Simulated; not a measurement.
**NaAg2: enthalpy against pressure**

NaAg2, Fd-3m, a = 7.851 Å. The structure is a COD entry; whether it is the stable form wasn't checked. The program: PBEsol, PAW, 420 eV, Γ-centred 8×8×8 mesh on 6 atoms, Gaussian smearing 0.10 eV; no spin polarisation. Cell and atoms are relaxed at each pressure, and no other structure is tried, so the rows at high pressure may lie past a change of phase. y is the enthalpy over the state at zero pressure; there V0 = 20.161 Å³/atom. The pressures are the targets, met within 0.01 GPa.

| P (GPa) | y (eV/atom) |
| --- | --- |
| -2.0 | -0.2563 |
| 0.0 | 0.0000 |
| 2.0 | 0.2476 |
| 5.0 | 0.6059 |
| 10.0 | ? |
| 20.0 | 2.2428 |
| 40.0 | 4.1910 |

Q: Fit y = c1 P + c2 P² + c3 P³ to the other rows, say what c1 and c2 mean, and predict the missing value.

A: Least squares on the rows shown. y = 0.12537 P − 0.00080895 P² + 7.3548×10⁻⁶ P³. Since dH/dP = V, c1 is V0: 0.12537 eV/GPa × 160.2 = 20.084 Å³ against 20.161; c2 = −V0/(2B0) gives B0 = 77 GPa, where a Birch–Murnaghan fit to the volumes of the same runs (not shown) gives 58 GPa: a cubic over this range folds the higher terms into c2. Above P = −c2/(3 c3) = 37 GPa the cubic's slope, the volume, would rise with pressure, so the form fails there. At P = 10.0 the fit asked for gives 1.1802 eV/atom. The run gave 1.1760 eV/atom, so the fit is 0.0042 eV/atom too high, 0.094 % of the span of the series, against an rms of 0.0013 eV/atom on the fitted rows. With a term in P⁴ added, a fit to the same known rows predicts 1.1743 eV/atom, a smaller miss on the other side.

The mesh isn't the same in all rows (8×8×8, 10×10×10).

Time and hardware: 7 of the runs behind this (inputs of 6 atoms) needed 35 to 69 s of wall time each (median 42 s), on one thread of Arm Neoverse V1. For example: PBEsol cell relaxation, 43 s. Launch command: `dft run input.yaml --threads 1 --pin off --max-ram 2560MiB --backend cpu --events-out ev --progress --plain --runs-dir out`. The hosts were shared, so the times are rough. The program was a development build.
